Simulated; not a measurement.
# H₃OF: what a change does to the field gradients

Base: an entry of the Crystallography Open Database (COD), ions relaxed with PBE at fixed cell.

```yaml
crystal:
  lattice:
    - [6.21000, 0.00000, 0.00000]
    - [0.00000, 4.17200, 0.00000]
    - [0.00000, 0.00000, 6.19500]
  atoms:
    - { symbol: H, position: [0.38829, 0.45402, 0.26465] }
    - { symbol: H, position: [0.11171, 0.54598, 0.76465] }
    - { symbol: H, position: [0.88829, 0.04598, 0.23535] }
    - { symbol: H, position: [0.61171, 0.95402, 0.73535] }
    - { symbol: H, position: [0.61171, 0.54598, 0.73535] }
    - { symbol: H, position: [0.88829, 0.45402, 0.23535] }
    - { symbol: H, position: [0.11171, 0.95402, 0.76465] }
    - { symbol: H, position: [0.38829, 0.04598, 0.26465] }
    - { symbol: H, position: [0.30271, 0.25000, 0.04763] }
    - { symbol: H, position: [0.19729, 0.75000, 0.54763] }
    - { symbol: H, position: [0.80271, 0.25000, 0.45237] }
    - { symbol: H, position: [0.69729, 0.75000, 0.95237] }
    - { symbol: O, position: [0.41378, 0.25000, 0.17275] }
    - { symbol: O, position: [0.08622, 0.75000, 0.67275] }
    - { symbol: O, position: [0.91378, 0.25000, 0.32725] }
    - { symbol: O, position: [0.58622, 0.75000, 0.82725] }
    - { symbol: F, position: [0.35183, 0.75000, 0.37714] }
    - { symbol: F, position: [0.14817, 0.25000, 0.87714] }
    - { symbol: F, position: [0.85183, 0.75000, 0.12286] }
    - { symbol: F, position: [0.64817, 0.25000, 0.62286] }
```

Atom numbers follow the list; atoms alike are taken as one site, whose name carries the number of the first.

The numbers come from a DFT calculation (PBE, plane waves and PAW, scalar-relativistic, 420 eV cutoff, Γ-centred 4×5×4 k-points, Fermi–Dirac smearing 0.02 eV).

Gradients in 10²¹ V/m², for some of the sites:

```
site  atoms  V_zz base  η base  V_zz variant  η variant
  H1   1, 8       1.89    0.15          1.89       0.15
  H2   2, 7       1.89    0.15          1.90       0.16
  H3   3, 6       1.89    0.15          1.89       0.16
  H9      9       1.84    0.18          1.86       0.19
 H10     10       1.84    0.18          1.83       0.19
 H12     12       1.84    0.18          1.85       0.18
 O13     13     -11.62    0.03        -11.28       0.13
 O14     14     -11.62    0.03        -11.94       0.07
 O15     15     -11.62    0.03        -11.65       0.03
 O16     16     -11.62    0.03        -11.63       0.03
 F17     17      -6.87    0.03         -6.82       0.01
 F18     18      -6.87    0.03         -7.25       0.18
 F19     19      -6.87    0.03         -6.85       0.04
 F20     20      -6.87    0.03         -6.82       0.03
```

(1) Which change was made?
A. atom 18 (F) moved by 0.10 Å along (0.100, 0.002, 0.004) Å
B. volume scaled by 0.99, ions relaxed
C. volume scaled by 1.02, ions relaxed
D. x and y stretched by 2 %, ions relaxed

## Answers

(1) A. It leaves 20 symmetry-distinct sites where the base has 4, which no other option does. The largest change of V_zz is on F18, from -6.87 to -7.25. In per cent, |V_zz| changes by -1 to +1 on H, -3 to +3 on O, -1 to +6 on F (all sites that start above 0.5). The table leaves out 2 of the 16 sites, with |V_zz| up to 1.89; their tensors move by 0.01 at most along any direction. The statements above cover all sites.

For the variant: The atoms aren't relaxed after the move (largest force 0.6 eV/Å).

Timing: 5 timed runs behind this (inputs of 20 atoms) took 17 to 28 s of wall time each (median 21 s), on one thread of Intel Xeon 6975P-C (Granite Rapids). Launch command: `dft run input.yaml --threads 1 --pin off --max-ram 3072MiB --backend cpu --events-out ev --progress --plain --runs-dir out`. The hosts were shared, and the program was a development build.
